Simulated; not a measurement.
Runs of the program on BiSe. The structure is cubic, space group Fm-3m (No. 225). The conventional cell has a = 5.990 Å, b = 5.990 Å, c = 5.990 Å, α = 90.00°, β = 90.00°, γ = 90.00°. Bi (site symmetry m-3m) has 6 Se at 3.00 Å as nearest neighbours. Around Se (site symmetry m-3m) lie 6 Bi at 3.00 Å. Measurements of this composition are mostly on another form, of space group No. 164.

```csv
task,level,spin,cell,k mesh,points for each segment of the path,gap on the mesh (eV),pressure (GPa),relaxed volume (Å³/atom)
relaxation of cell and atoms,LDA,off,relaxed,8 × 8 × 8,-,none,0.0,27.29
band structure,LDA,off,as given,8 × 8 × 8,14,none,1.1,-
band structure,PBEsol,off,as given,8 × 8 × 8,14,none,(b),-
relaxation of cell and atoms,PBEsol,off,relaxed,8 × 8 × 8,-,none,0.0,(a)
band structure,LDA,"SOC, no magnetisation",as given,6 × 6 × 6,14,none,2.5,-
```

Alike in all rows: potentials or basis built-in PAW; cutoff (eV) 420; smearing fermi-dirac 0.05 eV.

Task: Fill in the values left out.

Result: (a) 27.90; (b) 2.6.

Caveats: the PAW data sets come from PBE, with cores solved anew for the run's functional, which leaves a small shift of forces and pressure; spin-orbit coupling is left out, which moves the levels of the heavy elements (some runs); the plane-wave basis is chosen anew once the cell has moved, so the energies of steps on either side of that aren't comparable (some runs).

A k mesh can miss the band edges, and rows without SOC leave out spin-orbit coupling on Bi, Se.

A gap of «none» marks a metal or a gap under the smearing width.

Runs at the PBE level aren't shown here.

Wall-clock times with 2 atoms in the input: PBEsol band structure, 2.4 s; LDA band structure, 3.2 s; LDA cell relaxation, 3.5 s; PBEsol cell relaxation, 4.3 s; LDA band structure with spin-orbit coupling, 19 s. They ran on 2 threads of Arm Neoverse V2. Launch command: `dft run input.yaml --threads 2 --pin off --max-ram 5632MiB --backend cpu --events-out ev --progress --plain --runs-dir out`. This isn't a like-for-like benchmark. The hosts were shared, and the program was a development build.
